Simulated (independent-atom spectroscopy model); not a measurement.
Peak areas are calculated for a homogeneous solid (computed cross sections, dipole angular factors, TPP-2M paths, tabulated binding energies of the elements, no chemical shifts). The TPP-2M gap parameter is set to 0, which shortens the paths if the solid is an insulator. At this photon energy non-dipole terms are ignored and TPP-2M is extrapolated. Listed are full shells bound by more than 14 eV, with kinetic energy above 150 eV and area above 1 % of the strongest (a doublet is listed only if both partners pass the cuts on binding and kinetic energy, and then whole if its stronger partner passes 1 %); Auger lines and the 2s levels of N, O and F are left out, and shallow levels are bands in real solids. Conditions: photon energy 9251.7 eV, 54.7° between source and analyser; density 4.434 g/cm³.

**Question.** Which composition gives this spectrum?

```tsv
binding energy (eV)	relative intensity
23.1	2.2
24.4	1.2
43.8	3.4
149.7	2.1
155.8	1.8
157.7	1.3
298.8	17.0
310.6	9.6
392.0	21.2
1839.0	27.4
2080.0	94.5
2156.0	53.0
2373.0	100.0
```

In this model the signal per atom, relative to the largest, is 1.00 for the peak at 2373.0, 0.457 for the peak at 1839.0.

A. YSi₂
B. Y₅Si₃
C. Y₃Si
D. Y₁₀Si₃

**Answer.** B. Assignments: 23.1 Y 4p3/2, 24.4 Y 4p1/2, 43.8 Y 4s, 149.7 Si 2s, 155.8 Y 3d5/2, 157.7 Y 3d3/2, 298.8 Y 3p3/2, 310.6 Y 3p1/2, 392.0 Y 3s, 1839.0 Si 1s, 2080.0 Y 2p3/2, 2156.0 Y 2p1/2, 2373.0 Y 2s. Intensity over signal per atom gives Y 100.0/1.00 ≈ 100, Si 27.4/0.457 ≈ 60, in the ratio 5 : 3.
